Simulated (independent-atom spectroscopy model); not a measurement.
Simulated microprobe data: single-scattering Monte Carlo (8000 tracks, Dirac elastic cross sections, Joy-Luo stopping), k-ratios against notional pure-element standards, absorption on the way out, no fluorescence or Coster-Kronig feeding. H to Be give no line.

Question: At 10 keV and take-off angle 40° a compound of density 1.757 g/cm³ gives the k-ratios Na Kα 0.667, P Kα 0.269. It holds only these elements. What is its simplest formula?

Answer: The composition follows by iterating the matrix correction: Na₃P, with mass fractions Na 69.0 %, P 31.0 %. The matrix corrections, mass fraction over k-ratio, are Na 1.03, P 1.15; the escaping fractions of the generated X-rays are Na 0.87, P 0.86.

Run: 0.42 s of CPU time on 1 thread of Intel(R) Xeon(R) Processor @ 2.60GHz (shared host), peak memory 0.87 GiB. The time includes the standards where they had not yet been cached.
